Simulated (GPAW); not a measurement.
Runs of GPAW 26.7.0 on ZrB2. It takes space group P6/mmm (No. 191, hexagonal). Conventional cell: a = 3.170 Å, b = 3.170 Å, c = 3.533 Å, α = 90.00°, β = 90.00°, γ = 120.00°. Zr (site symmetry 6/mmm) is surrounded by 12 B at 2.54 Å. Around B (site symmetry -6m2) lie 3 B at 1.83 Å. 

```csv
task,level,potentials or basis,spin,cell,k mesh,optimizer,fmax,max steps,target pressure,band path,gap on the mesh (eV),pressure (GPa),relaxed volume (Å³/atom)
relaxation of cell and atoms,PBEsol+D3,"PAW data sets generated in the run's folder for this functional, pw",off,relaxed,7 × 7 × 5,BFGS,0.02 eV/Å,60,-,-,none,-0.1,(b)
relaxation of cell and atoms,r2SCAN+D4,"GPAW PAW data sets (gpaw-data 1.2.1), pw",off,relaxed,7 × 7 × 5,FIRE,0.01 eV/Å,40,-,-,none,0.1,10.18
relaxation of cell and atoms,PBEsol,"PAW data sets generated in the run's folder for this functional, pw",off,relaxed to 1 GPa,7 × 7 × 5,FIRE,0.01 eV/Å,40,1 GPa,-,none,1.0,-
band structure,revPBE,"the program's PAW data sets (release 1.2.1) made for this functional, pw","SOC, no magnetisation",as given,7 × 7 × 5,-,-,-,-,"GMKGALHA,LM,KH",-,2.9,-
band structure,RPBE,"the program's PAW data sets (release 1.2.1) made for this functional, pw",off,as given,10 × 10 × 8,-,-,-,-,"GMKGALHA,LM,KH",-,3.7,-
band structure,LDA,"the program's PAW data sets (release 1.2.1) made for this functional, pw",off,as given,10 × 10 × 8,-,-,-,-,"GMKGALHA,LM,KH",-,(a),-
band structure,PBEsol,"PAW data sets generated in the run's folder for this functional, pw",off,as given,10 × 10 × 8,-,-,-,-,"GMKGALHA,LM,KH",-,-4.8,-
relaxation of cell and atoms,LDA,"the program's PAW data sets (release 1.2.1) made for this functional, pw",off,relaxed,7 × 7 × 5,FIRE,0.02 eV/Å,40,-,-,none,0.1,9.84
band structure,PBEsol,"PAW data sets generated in the run's folder for this functional, pw","SOC, no magnetisation",as given,7 × 7 × 6,-,-,-,-,"GMKGALHA,LM,KH",-,-4.8,-
```

Alike in all rows: cutoff (eV) 800; smearing fermi-dirac 0.05 eV.

Question: Estimate the missing entries.

Answer: (a) -9.8; (b) 9.90.

Caveats: the real-space grid changes only in steps as the cell moves (some runs); pairwise dispersion overbinds metals, which lowers pressure and volume (some runs); spin-orbit coupling was added after a scalar SCF, so levels and gaps hold it while energy, forces, pressure and moments don't (some runs); this program's spin-orbit splittings come out too wide for heavy elements (some runs); the PAW data sets were made with another functional, which shifts forces and pressure a little (some runs).

A k mesh can miss the band edges, and rows without SOC leave out spin-orbit coupling on Zr.

A gap of «none» marks a metal or a gap under the smearing width.

Runs at the PBE level aren't shown here.

Time and hardware: 9 timed runs behind this (inputs of 3 atoms) needed 54 s to 21 min of wall time each (median 74 s), on one thread of Arm Neoverse V1. For example: revPBE band structure, 59 s; PBEsol band structure (2 runs), 54 to 74 s each; LDA band structure, 72 s; PBEsol+D3 cell relaxation, 80 s; PBEsol cell relaxation, 4.5 min; r2SCAN+D4 cell relaxation, 21 min. Each time covers all that its run computed. The hosts were shared with other jobs.
